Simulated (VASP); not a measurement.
# On-the-fly training of a machine-learned force field: compounds in the rock-salt structure

PBE, machine-learned force field (on-the-fly training), VASP 6.6.1. Ensemble of the training: NpT, Langevin, temperature ramp. Cutoff, mesh and other numerical settings are chosen for each system.

| System | Temperature the field is meant for (K) | k mesh | TEBEG | TEEND | MD steps with a DFT calculation | Force error on the training data while learning (meV/Å) | Energy error on the training data while learning (meV/atom) | Last threshold of the force error (eV/Å) |
|---|---|---|---|---|---|---|---|---|
| LiH | 500 | 2 × 2 × 2 | 150 | 650 | 278 | 4.1 | 0.047 | 0.0026 |
| LiH | 300 | 2 × 2 × 2 | 90 | 390 | 156 | 3.0 | 0.030 | 0.0018 |
| CaS | 300 | 2 × 2 × 2 | 90 | 390 | 20 | 86.8 | 2.544 | 0.0215 |
| PbS | 500 | 2 × 2 × 2 | 150 | 650 | 218 | 14.3 | 0.467 | 0.0108 |
| NaCl | 500 | 1 × 1 × 1 | 150 | 650 | 245 | 4.1 | 0.082 | 0.0032 |
| PbSe | 300 | 3 × 3 × 3 | 90 | 390 | 150 | 10.7 | 0.277 | 0.0059 |
| KI | 300 | 2 × 2 × 1 | 90 | 390 | 206 | 4.8 | 0.189 | 0.0034 |

Limits: These errors are on the data that the field was fitted to, not on fresh structures; noted for CaS: the force error is 22 % of the forces' spread, so the field can't be used as it stands; a refit of the same data may do far better and has to be tested.

## Input for PbSe

INCAR:
```
SYSTEM = PbSe
PREC = Normal
ENCUT = 280
EDIFF = 1E-6
ISMEAR = 0
SIGMA = 0.2
ALGO = Normal
LREAL = Auto
LASPH = .True.
NELM = 80
NELMIN = 4
LWAVE = .False.
LCHARG = .False.
GGA = PE
KPAR = 8
IBRION = 0
NSW = 3000
POTIM = 3
TEBEG = 90
TEEND = 390
ISYM = 0
MDALGO = 3
LANGEVIN_GAMMA = 10 10
ISIF = 3
RANDOM_SEED = 334396 0 0
LANGEVIN_GAMMA_L = 5
PMASS = 100
ML_LMLFF = .True.
ML_MODE = train
NWRITE = 0
ML_MCONF = 600
ML_MB = 1200
```

KPOINTS:
```
k-points
0
Gamma
  3 3 3
```

POSCAR:
```
PbSe
1.0
    0.000000000000      6.121300000000      6.121300000000
    6.121300000000      0.000000000000      6.121300000000
    6.121300000000      6.121300000000      0.000000000000
Pb Se
8 8
Direct
   -0.003777575968      0.001343175216     -0.009203578319
    0.004044766767     -0.002969442251      0.507090578984
    0.002531877555      0.504807208300     -0.010224168624
   -0.012719567401      0.500630677812      0.515393203157
    0.513532256555     -0.011543635440      0.002150873718
    0.502377988382     -0.013779742651      0.496801634971
    0.497196521486      0.495811695347     -0.001979876231
    0.494090001959      0.500132487466      0.505291639471
    0.244007126472      0.239888222182      0.264126982038
    0.245603029808      0.252699730473      0.744783842039
    0.256235064773      0.743393585275      0.243967739149
    0.244414034186      0.751702571792      0.745314358426
    0.749808402895      0.252394910772      0.236908058515
    0.764684300859      0.242339576316      0.746786753667
    0.755725396244      0.733475754222      0.246941967251
    0.740306691312      0.740203039090      0.760120982476
```

Commands:
```
cat potpaw_PBE.64/Pb/POTCAR potpaw_PBE.64/Se/POTCAR > POTCAR
# POSCAR: the crystal's sites, moved at random by about 0.06 A along each axis
mpirun -np 8 vasp_std > vasp.out
cp ML_ABN ../ML_AB.train
cp ML_FFN ../ML_FF.train
```

Timing: 7 timed runs behind this (inputs of 16 to 64 atoms) took 3.3 min to 1.8 h of wall time each (median 56 min), on 4 to 8 MPI ranks of various AMD EPYC and Intel Xeon processors. Launch command of the longest: `mpirun -np 4 vasp_gam > vasp.out`. The hosts were shared with other jobs, which can slow a run.
